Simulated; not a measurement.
# ²³Na nuclear quadrupole resonance in NaP5

Cell: a Materials Project structure (computed, not necessarily an observed phase), taken as it stands.

Space group Pnma (No. 62); a = 10.9935, b = 6.5287, c = 7.0071 Å.

| site | Wyckoff | site symmetry | x | y | z |
| --- | --- | --- | --- | --- | --- |
| Na | 4c | .m. | 0.4258 | 0.2500 | 0.0930 |
| P5 | 8d | 1 | 0.0823 | 0.0127 | 0.0922 |
| P13 | 4c | .m. | 0.1409 | 0.2500 | 0.6331 |
| P17 | 4c | .m. | 0.3108 | 0.2500 | 0.4797 |
| P21 | 4c | .m. | 0.6858 | 0.2500 | 0.5651 |

One atom of each set is listed.

The numbers come from a DFT calculation (r2SCAN, plane waves and PAW, scalar-relativistic, 500 eV cutoff, Γ-centred 3×5×5 k-points, Fermi–Dirac smearing 0.05 eV).

²³Na: I = 3/2, Q = 104.0 mb (year-2017 value). Static lattice, zero field.

**Question.** Predict the zero-field ²³Na lines of each site.

**Answer.** For I = 3/2 there is one line, ν = (|C_Q|/2)(1 + η²/3)^½.

```json
{"site": "Na", "atoms": "4", "V_zz (10²¹ V/m²)": "-0.77", "C_Q (MHz)": "-1.92", "η": "0.20", "line frequencies (MHz)": "0.968"}
```

Cost: the run behind this (24 atoms in its input) took 2.5 min (wall time) on one thread of Arm Neoverse V2. Command: `dft run input.yaml --threads 1 --pin off --max-ram 2560MiB --backend cpu --events-out ev --progress --plain --runs-dir out`. The host was shared, and the program was a development build.
